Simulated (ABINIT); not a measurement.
# Mn (P6_3/mmc) in ABINIT: further runs

One crystal, Mn, is run at these levels: PBE; tasks: single point.

Program: ABINIT 10.8.3 (patched build). These are calculated values, not measurements. Logs are shortened: lines on timing, memory, paths and dates and some standing lists are left out, and cuts for length are marked. The log counts tension as positive stress, the text compression.

## Step 1: Starting point

It takes space group P6_3/mmc (No. 194, hexagonal). The conventional cell has a = 2.484 Å, b = 2.484 Å, c = 4.026 Å, α = 90.00°, β = 90.00°, γ = 120.00°. Mn (site symmetry -6m2) has 12 Mn at 2.47 to 2.48 Å as nearest neighbours.

This isn't the form of Mn at room conditions, which is a 58-atom cubic cell.

## Step 2: Single point, PBE

run.abi

```
pp_dirpath "./"
pseudos "Mn.GGA_PBE-JTH.xml"

acell 3*1.0
rprim
     4.6934102968     0.0000000000     0.0000000000
    -2.3467051485     4.0646125475     0.0000000000
     0.0000000000     0.0000000000     7.6084058743
ntypat 1
znucl 25
natom 2
typat 1 1
xred
     0.3333333333     0.6666666667     0.2500000000
     0.6666666667     0.3333333333     0.7500000000

ecut 26.0
pawecutdg 48.0
pawxcdev 0

kptopt 1
ngkpt 12 12 7
nshiftk 1
shiftk 0.0 0.0 0.0

ixc 11

nband 19
occopt 3
tsmear 0.00183747

nstep 100
tolvrs 1.0e-9

iomode 3
prtwf 0
prteig 0
prtebands 0
enunit 2
prtden 1
prtvha 1
prtvclmb 1
prtpot 1
```

Potentials or basis: JTH PAW PBE v2.0.

Started as:

```
abinit run.abi > log 2>&1
```

run.abo:

```text
.Version 10.8.3 of ABINIT
 Symmetries : space group P6_3/m m c (#194); Bravais hP (primitive hexag.)
================================================================================
 Values of the parameters that define the memory need of the present run
     intxc =       0    ionmov =       0      iscf =      17    lmnmax =      18
     lnmax =       6     mgfft =      36  mpssoang =       3    mqgrid =    3001
     natom =       2  nloc_mem =       2    nspden =       1   nspinor =       1
    nsppol =       1      nsym =      24    n1xccc =       1    ntypat =       1
    occopt =       3   xclevel =       2
       mpw =         942          nfft =       20736          nkpt =          76
 PAW method is used; the additional fine FFT grid is defined by:
   mgfftf=        48    nfftf =     43200
================================================================================
================================================================================

--------------------------------------------------------------------------------
------------- Echo of variables that govern the present computation ------------
--------------------------------------------------------------------------------
 -outvars: echo values of preprocessed input variables --------
            acell      1.0000000000E+00  1.0000000000E+00  1.0000000000E+00 Bohr
              amu      5.49380500E+01
             ecut      2.60000000E+01 Hartree
           enunit           2
                       outvar_i_n : Printing only first  50 k-points.
              ixc          11
                       outvar_i_n : Printing only first  50 k-points.
         kptrlatt       12    0    0      0   12    0      0    0    7
          kptrlen      5.32588411E+01
            natom           2
            nband          19
            ngfft          24      24      36
          ngfftdg          30      30      48
             nkpt          76
            nstep         100
             nsym          24
           ntypat           1
                       prtocc : prtvol=0, do not print more k-points.
           occopt           3
        pawecutdg      4.80000000E+01 Hartree
         pawxcdev           0
        prtebands           0
           prteig           0
           prtpot           1
         prtvclmb           1
           prtvha           1
            prtwf           0
            rprim      4.6934102968E+00  0.0000000000E+00  0.0000000000E+00
                      -2.3467051485E+00  4.0646125475E+00  0.0000000000E+00
                       0.0000000000E+00  0.0000000000E+00  7.6084058743E+00
          spgroup         194
           tolvrs      1.00000000E-09
           tsmear      1.83747000E-03 Hartree
            typat      1  1
           useylm           1
                       outvars : Printing only first  50 k-points.
           xangst     -3.5278374482E-11  1.4339335532E+00  1.0065487493E+00
                       1.2418228844E+00  7.1696677661E-01  3.0196462479E+00
            xcart     -6.6666465938E-11  2.7097416983E+00  1.9021014686E+00
                       2.3467051484E+00  1.3548708492E+00  5.7063044057E+00
             xred      3.3333333333E-01  6.6666666667E-01  2.5000000000E-01
                       6.6666666667E-01  3.3333333333E-01  7.5000000000E-01
[... 137 lines left out ...]
 length scales=  1.000000000000  1.000000000000  1.000000000000 bohr
              =  0.529177210544  0.529177210544  0.529177210544 angstroms
 Fermi (or HOMO) energy (hartree) =   0.38035   Average Vxc (hartree)=  -0.48906
 Eigenvalues (hartree) for nkpt=  76  k points:
 kpt#   1, nband= 19, wtk=  0.00099, kpt=  0.0000  0.0000  0.0000 (reduced coord)
  -2.52957   -2.52367   -1.39229   -1.36790   -1.36790   -1.36408   -1.36408   -1.36378
   0.07806    0.21763    0.34470    0.34592    0.34592    0.36316    0.36316    0.38278
   0.38278    0.40512    0.44002
      occupation numbers for kpt#   1
   2.00000    2.00000    2.00000    2.00000    2.00000    2.00000    2.00000    2.00000
   2.00000    2.00000    2.00000    2.00000    2.00000    1.99983    1.99983    0.42183
   0.42183    0.00000    0.00000
 prteigrs : prtvol=0 or 1, do not print more k-points.

 Fermi (or HOMO) energy (eV) =  10.34998   Average Vxc (eV)= -13.30792
 Eigenvalues (   eV  ) for nkpt=  76  k points:
 kpt#   1, nband= 19, wtk=  0.00099, kpt=  0.0000  0.0000  0.0000 (reduced coord)
 -68.83297  -68.67266  -37.88602  -37.22247  -37.22247  -37.11848  -37.11848  -37.11026
   2.12411    5.92192    9.37978    9.41307    9.41307    9.88197    9.88197   10.41596
  10.41596   11.02388   11.97352
 prteigrs : prtvol=0 or 1, do not print more k-points.

--- !EnergyTerms
iteration_state     : {dtset: 1, }
comment             : Components of total free energy in Hartree
kinetic             :  2.57146711450406E+01
hartree             :  3.65824152299796E+01
xc                  : -7.62824707060697E+00
Ewald energy        : -1.55791270992078E+02
psp_core            :  1.23357529353784E+01
local_psp           : -1.04041312519578E+02
PAW spherical_terms : -1.68072734746498E+01
internal            : -2.09635264746514E+02
'-kT*entropy'       : -8.08485356898498E-04
total_energy        : -2.09636073231871E+02
total_energy_eV     : -5.70448815980319E+03
...

--- !EnergyTermsDC
iteration_state     : {dtset: 1, }
comment             : '"Double-counting" decomposition of free energy'
band_energy         : -2.24165571102577E+01
Ewald energy        : -1.55791270992078E+02
psp_core            :  1.23357529353784E+01
xc_dc               : -3.42684997509427E+01
PAW spherical_terms : -9.49468924308024E+00
internal            : -2.09635264160980E+02
'-kT*entropy'       : -8.08485356898498E-04
total_energy_dc     : -2.09636072646337E+02
total_energy_dc_eV  : -5.70448814387001E+03
...

--- !EnergyTermsWithPAWCore
iteration_state     : {dtset: 1, }
comment             : 'Components of total free energy, including PAW core contributions'
Total energy        : -2.31727555180638E+03
Total energy DC     : -2.31727555122084E+03
Total energy (eV)   : -6.30562800785720E+04
Total energy DC (eV): -6.30562800626388E+04
...

 Cartesian components of stress tensor (hartree/bohr^3)
  sigma(1 1)= -1.02452360E-06  sigma(3 2)=  0.00000000E+00
  sigma(2 2)= -1.02452727E-06  sigma(3 1)=  0.00000000E+00
  sigma(3 3)=  6.60558664E-06  sigma(2 1)=  2.09092359E-12

-Cartesian components of stress tensor (GPa)         [Pressure= -4.4686E-02 GPa]
- sigma(1 1)= -3.01425249E-02  sigma(3 2)=  0.00000000E+00
- sigma(2 2)= -3.01426328E-02  sigma(3 1)=  0.00000000E+00
- sigma(3 3)=  1.94343069E-01  sigma(2 1)=  6.15170958E-08

== END DATASET(S) ==============================================================
================================================================================

 -outvars: echo values of variables after computation  --------
            acell      1.0000000000E+00  1.0000000000E+00  1.0000000000E+00 Bohr
           etotal     -2.0963607265E+02
            fcart     -6.0239299476E-28 -1.4905361045E-28 -0.0000000000E+00
                       6.0239299476E-28  1.4905361045E-28 -0.0000000000E+00
            rprim      4.6934102968E+00  0.0000000000E+00  0.0000000000E+00
                      -2.3467051485E+00  4.0646125475E+00  0.0000000000E+00
                       0.0000000000E+00  0.0000000000E+00  7.6084058743E+00
           strten     -1.0245235970E-06 -1.0245272661E-06  6.6055866405E-06
                       0.0000000000E+00  0.0000000000E+00  2.0909235886E-12
           xangst     -3.5278374482E-11  1.4339335532E+00  1.0065487493E+00
                       1.2418228844E+00  7.1696677661E-01  3.0196462479E+00
             xred      3.3333333333E-01  6.6666666667E-01  2.5000000000E-01
                       6.6666666667E-01  3.3333333333E-01  7.5000000000E-01
 Calculation completed.
```

Run time: 43 s. Hardware: 1 thread of Arm Neoverse V1, shared host; peak memory 0.14 GiB.

Results:

* Free energy: -5704.4881 eV
* Pressure: 0.0 GPa
* Band gap on the k mesh: none (metal or under the smearing width)
* Valence electrons inside the program's atomic spheres: Mn 13.40 (radii [1.1176] Å)

Stress tensor (GPa, compression positive):
```
 0.03  0.00  0.00
 0.00  0.03  0.00
 0.00  0.00 -0.19
```

Caveat: the run has no spin polarisation. Spin polarisation is off, so any magnetic state and its effect on volume and gap are missing.

## Step 3: Single point, PBE, collinear spin, ferromagnetic start

Changes to run.abi since step 2:

```diff
@@ -27,5 +27,10 @@
 
-nband 19
+nband 21
 occopt 3
 tsmear 0.00183747
+
+nsppol 2
+spinat
+     0.0000000000     0.0000000000     4.0000000000
+     0.0000000000     0.0000000000     4.0000000000
```

Potentials or basis: JTH PAW PBE v2.0.

Started as:

```
abinit run.abi > log 2>&1
```

run.abo:

```text
.Version 10.8.3 of ABINIT
 Symmetries : space group P6_3/m m c (#194); Bravais hP (primitive hexag.)
================================================================================
 Values of the parameters that define the memory need of the present run
     intxc =       0    ionmov =       0      iscf =      17    lmnmax =      18
     lnmax =       6     mgfft =      36  mpssoang =       3    mqgrid =    3001
     natom =       2  nloc_mem =       2    nspden =       2   nspinor =       1
    nsppol =       2      nsym =      24    n1xccc =       1    ntypat =       1
    occopt =       3   xclevel =       2
       mpw =         942          nfft =       20736          nkpt =          76
 PAW method is used; the additional fine FFT grid is defined by:
   mgfftf=        48    nfftf =     43200
================================================================================
================================================================================

--------------------------------------------------------------------------------
------------- Echo of variables that govern the present computation ------------
--------------------------------------------------------------------------------
 -outvars: echo values of preprocessed input variables --------
            acell      1.0000000000E+00  1.0000000000E+00  1.0000000000E+00 Bohr
              amu      5.49380500E+01
             ecut      2.60000000E+01 Hartree
           enunit           2
                       outvar_i_n : Printing only first  50 k-points.
              ixc          11
                       outvar_i_n : Printing only first  50 k-points.
         kptrlatt       12    0    0      0   12    0      0    0    7
          kptrlen      5.32588411E+01
            natom           2
            nband          21
            ngfft          24      24      36
[... 453 lines left out ...]
...

--- !EnergyTermsWithPAWCore
iteration_state     : {dtset: 1, }
comment             : 'Components of total free energy, including PAW core contributions'
Total energy        : -2.31727555038201E+03
Total energy DC     : -2.31727555122109E+03
Total energy (eV)   : -6.30562800398132E+04
Total energy DC (eV): -6.30562800626455E+04
...

 Cartesian components of stress tensor (hartree/bohr^3)
  sigma(1 1)= -1.02432962E-06  sigma(3 2)=  0.00000000E+00
  sigma(2 2)= -1.02433329E-06  sigma(3 1)=  0.00000000E+00
  sigma(3 3)=  6.60483431E-06  sigma(2 1)=  2.09093781E-12

-Cartesian components of stress tensor (GPa)         [Pressure= -4.4682E-02 GPa]
- sigma(1 1)= -3.01368178E-02  sigma(3 2)=  0.00000000E+00
- sigma(2 2)= -3.01369258E-02  sigma(3 1)=  0.00000000E+00
- sigma(3 3)=  1.94320934E-01  sigma(2 1)=  6.15175143E-08

== END DATASET(S) ==============================================================
================================================================================

 -outvars: echo values of variables after computation  --------
            acell      1.0000000000E+00  1.0000000000E+00  1.0000000000E+00 Bohr
           etotal     -2.0963607265E+02
            fcart      1.0039883246E-28 -3.0638797700E-28 -0.0000000000E+00
                      -1.0039883246E-28  3.0638797700E-28 -0.0000000000E+00
            rprim      4.6934102968E+00  0.0000000000E+00  0.0000000000E+00
                      -2.3467051485E+00  4.0646125475E+00  0.0000000000E+00
                       0.0000000000E+00  0.0000000000E+00  7.6084058743E+00
           strten     -1.0243296176E-06 -1.0243332867E-06  6.6048343083E-06
                       0.0000000000E+00  0.0000000000E+00  2.0909378112E-12
           xangst     -3.5278374482E-11  1.4339335532E+00  1.0065487493E+00
                       1.2418228844E+00  7.1696677661E-01  3.0196462479E+00
             xred      3.3333333333E-01  6.6666666667E-01  2.5000000000E-01
                       6.6666666667E-01  3.3333333333E-01  7.5000000000E-01
 Calculation completed.
```

Run time: 2.2 min. Hardware: 1 thread of Arm Neoverse V1, shared host; peak memory 0.2 GiB.

What came out:

* Free energy: -5704.4881 eV
* Pressure: 0.0 GPa
* Band gap on the k mesh: none (metal or under the smearing width)
* Net moment: 0.00 μB per cell
* Valence electrons inside the program's atomic spheres: Mn 13.40 (radii [1.1176] Å)

Stress tensor (GPa, compression positive):
```
 0.03  0.00  0.00
 0.00  0.03  0.00
 0.00  0.00 -0.19
```

Levels at points of the mesh, in eV from the Fermi level:
Spin up:
```tsv
k point	band 11	band 12	band 13	band 14	band 15	band 16	band 17	band 18	band 19	band 20
(0.00, 0.00, 0.00)	-0.97	-0.94	-0.94	-0.47	-0.47	0.07	0.07	0.67	1.62	1.62
(0.50, 0.00, 0.00)	-3.68	-1.36	-1.14	-0.93	-0.42	1.84	1.97	2.05	3.58	5.67
```
Spin down:
| k point | band 11 | band 12 | band 13 | band 14 | band 15 | band 16 | band 17 | band 18 | band 19 | band 20 |
| --- | --- | --- | --- | --- | --- | --- | --- | --- | --- | --- |
| (0.00, 0.00, 0.00) | -0.97 | -0.94 | -0.94 | -0.47 | -0.47 | 0.07 | 0.07 | 0.67 | 1.62 | 1.62 |
| (0.50, 0.00, 0.00) | -3.68 | -1.36 | -1.14 | -0.93 | -0.42 | 1.84 | 1.97 | 2.05 | 3.58 | 5.67 |

Caveat: the starting moments collapsed, and a magnetic state may lie lower.

## Step 4: Single point, PBE, collinear spin, ferromagnetic start

Changes to run.abi since step 3:

```diff
@@ -33,4 +33,4 @@
 spinat
-     0.0000000000     0.0000000000     4.0000000000
-     0.0000000000     0.0000000000     4.0000000000
+     0.0000000000     0.0000000000     5.0000000000
+     0.0000000000     0.0000000000     5.0000000000
```

Started as:

```
abinit run.abi > log 2>&1
```

Run time: 2.1 min. Hardware: 1 thread of Arm Neoverse V1, shared host; peak memory 0.2 GiB.

Results (log left out):

| Quantity | Value |
| --- | --- |
| Free energy | -5704.4881 eV |
| Pressure | 0.0 GPa |
| Band gap on the k mesh | none (metal or under the smearing width) |
| Net moment | 0.00 μB per cell |
| Valence electrons inside the program's atomic spheres | Mn 13.40 (radii [1.1176] Å) |

Stress tensor (GPa, compression positive):
```
 0.03  0.00  0.00
 0.00  0.03  0.00
 0.00  0.00 -0.20
```

Levels at points of the mesh, in eV from the Fermi level:
Spin up:
```
           k point  band 11  band 12  band 13  band 14  band 15  band 16  band 17  band 18  band 19  band 20
(0.00, 0.00, 0.00)    -0.97    -0.94    -0.94    -0.47    -0.47     0.07     0.07     0.67     1.62     1.62
(0.50, 0.00, 0.00)    -3.68    -1.36    -1.14    -0.93    -0.42     1.84     1.97     2.05     3.58     5.67
```
Spin down:
```csv
k point,band 12,band 13,band 14,band 15,band 16,band 17,band 18,band 19
"(0.00, 0.00, 0.00)",-0.94,-0.94,-0.47,-0.47,0.07,0.07,0.67,1.62
"(0.50, 0.00, 0.00)",-1.36,-1.14,-0.93,-0.42,1.84,1.97,2.05,3.58
```

Caveat: the starting moments collapsed, and a magnetic state may lie lower.

## Step 5: Single point, PBE, collinear spin, antiferromagnetic start

Changes to run.abi since step 4:

```diff
@@ -33,4 +33,4 @@
 spinat
-     0.0000000000     0.0000000000     5.0000000000
-     0.0000000000     0.0000000000     5.0000000000
+     0.0000000000     0.0000000000     4.0000000000
+     0.0000000000     0.0000000000    -4.0000000000
```

Started as:

```
abinit run.abi > log 2>&1
```

Run time: 4.1 min. Hardware: 1 thread of Arm Neoverse V1, shared host; peak memory 0.2 GiB.

Results (log left out):

| Property | Result |
| --- | --- |
| Free energy | -5704.4886 eV |
| Pressure | 0.5 GPa |
| Band gap on the k mesh | none (metal or under the smearing width) |
| Net moment | 0.00 μB per cell |
| Site moments | Mn +0.30, -0.30 μB |
| Valence electrons inside the program's atomic spheres | Mn 13.40 (radii [1.1176] Å) |

Levels at points of the mesh, in eV from the Fermi level:
Spin up:
```
           k point  band 13  band 14  band 15  band 16  band 17  band 18
(0.00, 0.00, 0.00)    -0.96    -0.44    -0.44     0.05     0.05     0.67
(0.50, 0.00, 0.00)    -1.14    -0.92    -0.41     1.78     1.99     2.11
```
Spin down:
```
           k point  band 11  band 12  band 13  band 14  band 15  band 16  band 17  band 18  band 19  band 20
(0.00, 0.00, 0.00)    -0.96    -0.96    -0.96    -0.44    -0.44     0.05     0.05     0.67     1.66     1.66
(0.50, 0.00, 0.00)    -3.68    -1.36    -1.14    -0.92    -0.41     1.78     1.99     2.11     3.59     5.68
```

Caveat: the moment fell far below its start of 4 μB, so a state of higher moment may lie lower in energy.
